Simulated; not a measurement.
The cell is Sr₂HfO₄ (I4/mmm) from a database of computed structures; cell and atoms were relaxed with r2SCAN. Space group I4/mmm (No. 139), tetragonal; conventional cell a = 4.090 Å, c = 12.745 Å, 15.23 Å³ an atom. Sr has 9 O at 2.40–2.90 Å; Hf has 6 O at 2.05–2.09 Å; O has 2 Hf at 2.05 Å and 4 Sr at 2.78 Å; O has 1 Hf at 2.09 Å and 5 Sr at 2.40–2.90 Å.

4 runs of the program on this cell differ in the functional (and in the settings that go with it). Levels are in eV from each run's valence top; v1 is the last filled band, c1 the first empty one.

Run A, mean stress 0.0 GPa (compression positive):
```
point     v4     v3     v2     v1    c1    c2
    Γ  -0.94  -0.22  -0.22  -0.16  6.02  6.13
    X  -0.73  -0.63  -0.51   0.00  7.91  8.13
    P  -0.68  -0.51  -0.23  -0.23  8.00  8.00
```

Run B, mean stress 0.0 GPa (compression positive):
```
point     v4     v3     v2     v1    c1    c2
    Γ  -0.85  -0.20  -0.20  -0.09  4.28  4.58
    X  -0.59  -0.58  -0.47   0.00  6.17  6.32
    P  -0.55  -0.47  -0.21  -0.21  6.24  6.24
```

Run C, mean stress 0.0 GPa (compression positive):
```
point     v4     v3     v2     v1    c1    c2
    Γ  -0.95  -0.23  -0.23  -0.17  5.27  5.41
    X  -0.72  -0.63  -0.50   0.00  7.15  7.36
    P  -0.68  -0.50  -0.23  -0.23  7.25  7.25
```

Run D, mean stress +3.1 GPa (compression positive):
```
point     v4     v3     v2     v1    c1    c2
    Γ  -0.80  -0.18  -0.18  -0.08  3.74  3.95
    X  -0.58  -0.58  -0.45   0.00  5.59  5.79
    P  -0.54  -0.45  -0.22  -0.22  5.68  5.68
```

Task: Match the runs to PBE, r2SCAN, HSE06, PBE0.

Result: A is PBE0, B is r2SCAN, C is HSE06, D is PBE. In order of the gap: PBE 3.74, r2SCAN 4.28, HSE06 5.27, PBE0 6.02 eV.

Calculated for a static, non-magnetic cell.

Spin-orbit coupling is left out.

The program warns that its thresholds are loose for a hybrid's stress.

Wall-clock times with 7 atoms in the input: PBE band structure, 3.2 s; r2SCAN single point, 4 s; PBE relaxation, 15 s; r2SCAN relaxation, 27 s; PBE0 single point, 2.3 min; HSE06 single point, 2.3 min. They ran on 4 threads of AMD EPYC 9R45 (Zen 5). Launch command: `dft run input.yaml --threads 4 --pin off --max-ram 6451MiB --backend cpu --events-out ev --progress --plain --runs-dir out`. Each time covers all that its run computed. The hosts were shared with other jobs. The program was a development build.
